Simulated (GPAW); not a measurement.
Here is a GPAW 26.7.0 calculation.

run.py

```python
from ase import Atoms
from ase.calculators.mixing import SumCalculator
from ase.filters import FrechetCellFilter
from ase.io import write
from ase.optimize import BFGS
from dftd4.ase import DFTD4
from gpaw import GPAW, PW, setup_paths

setup_paths.insert(0, '.')

atoms = Atoms(['W', 'C'],
              cell=[[2.9065, 0.0, 0.0],
                    [-1.45325, 2.5171028361, 0.0],
                    [0.0, 0.0, 2.8366]],
              scaled_positions=[[0.0, 0.0, 0.0],
                                [0.6666666667, 0.3333333333, 0.5]],
              pbc=True)

calc = GPAW(mode=PW(800),
            xc='PBEsol',
            kpts={'size': (9, 9, 8), 'gamma': True},
            occupations={'name': 'fermi-dirac', 'width': 0.05},
            nbands=19,
            convergence={'density': 1e-05, 'forces': 0.0001},
            maxiter=150,
            txt='gpaw.txt')
atoms.calc = SumCalculator([calc, DFTD4(method='pbesol')])
opt = BFGS(FrechetCellFilter(atoms), trajectory='relax.traj', logfile='-')
done = opt.run(fmax=0.02, steps=60)
calc.write('gs.gpw')
write('result.traj', atoms)
print('Converged:', done)
print('Cell:', atoms.cell.cellpar().round(4))
print('Volume:', round(atoms.get_volume(), 4))
print(atoms.get_scaled_positions().round(5))
```

Potentials or basis: PAW data sets generated in the run's folder for this functional, pw.

Launch:

```bash
$ gpaw-setup -f PBEsol C W
$ OMP_NUM_THREADS=1 python run.py
```

Q: Predict the relaxed cell.

A: a = 2.888 Å, b = 2.888 Å, c = 2.816 Å, α = 90.00°, β = 90.00°, γ = 120.00°.

Q: Predict the dispersion energy per atom.

A: -0.288 eV.

Q: Predict the space group after relaxing (to 0.05 Å).

A: P-6m2 (No. 187).

Stress tensor (GPa, compression positive):
```
-0.06  0.00  0.00
 0.00 -0.06  0.00
 0.00  0.00  0.31
```

Caveat: the real-space grid changes only in steps as the cell moves; pairwise dispersion overbinds metals, which lowers pressure and volume. The run has no spin-orbit coupling, so splittings on W are missing.

The PBEsol+D4 cell relaxation behind this (2 atoms in its input) took 99 s of wall time on one thread of Arm Neoverse V1. The host was shared, so the time is rough.
